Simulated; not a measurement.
A run of the program:

Contents of input.yaml:

```yaml
crystal:
  lattice:
    - [0.0, 3.0393308489, 3.0393308489]
    - [3.0393308489, 0.0, 3.0393308489]
    - [3.0393308489, 3.0393308489, 0.0]
  atoms:
    - { symbol: Lu, position: [0.0, 0.0, 0.0] }
    - { symbol: Sb, position: [0.5, 0.5, 0.5] }
hamiltonian:
  xc: blyp
  pseudopotentials: { kind: paw }
  dispersion: d3bj
kpoints:
  mp_grid: { grid: [8, 8, 8] }
scf:
  occupations: { method: fermi_dirac, width: 0.05 }
output:
  forces: true
  stress: true
relax:
  f_tol: 0.01
  max_steps: 40
  cell: { stress_tol: 0.05 }
```

Potentials or basis: built-in PAW.

The run is started by

```console
$ dft run input.yaml --threads 2 --pin off --max-ram 5632MiB --backend cpu --events-out ev --progress --plain --runs-dir out
```

Hardware: 2 threads of Intel(R) Xeon(R) Platinum 8488C (Sapphire Rapids), on a shared host.

**Question.** Estimate the wall time of this run.

**Answer.** It took 4 s on 2 threads of Intel(R) Xeon(R) Platinum 8488C (Sapphire Rapids) (shared host), peak memory 0.43 GiB. Counts: scf iterations 31, plane waves 1067, k points 29, bands 24, ion steps 5.
